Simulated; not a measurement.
Cu₂O: how the free axis answers a strain

Cu₂O, Pn-3m, a = 4.298 Å. The program: PBE, PAW, 420 eV, Γ-centred 8×8×8 mesh on 6 atoms, Gaussian smearing 0.02 eV; no spin polarisation. Series: uniaxial strain along a, with b, c and atoms relaxed; x is the strain in per cent. y is the change of c in per cent of 4.298 Å.

| x (%) | y (%) |
| --- | --- |
| -3.0 | 1.38 |
| -2.0 | 0.92 |
| -1.0 | ? |
| 0.0 | 0.00 |
| 1.0 | -0.45 |
| 2.0 | -0.91 |
| 3.0 | -1.37 |

Q: Fit y = c1 x + c2 x² to the other rows, say what c1 measures, and predict the missing y.

A: Least squares on the rows shown. y = −0.4578 x + 0.0007067 x². So −c1 = 0.458 is Poisson's ratio for this pair of axes. At x = -1.0 the fit asked for gives 0.46 %. The run gave 0.46 %, the same to the digits shown.

Run times: 14 of the runs behind this took 8.7 to 89 s of wall time each (median 18 s), on one thread of AMD EPYC 7B13 (Zen 3) or Intel Xeon Platinum 8259CL (Skylake/Cascade Lake). Shared hosts; development build.
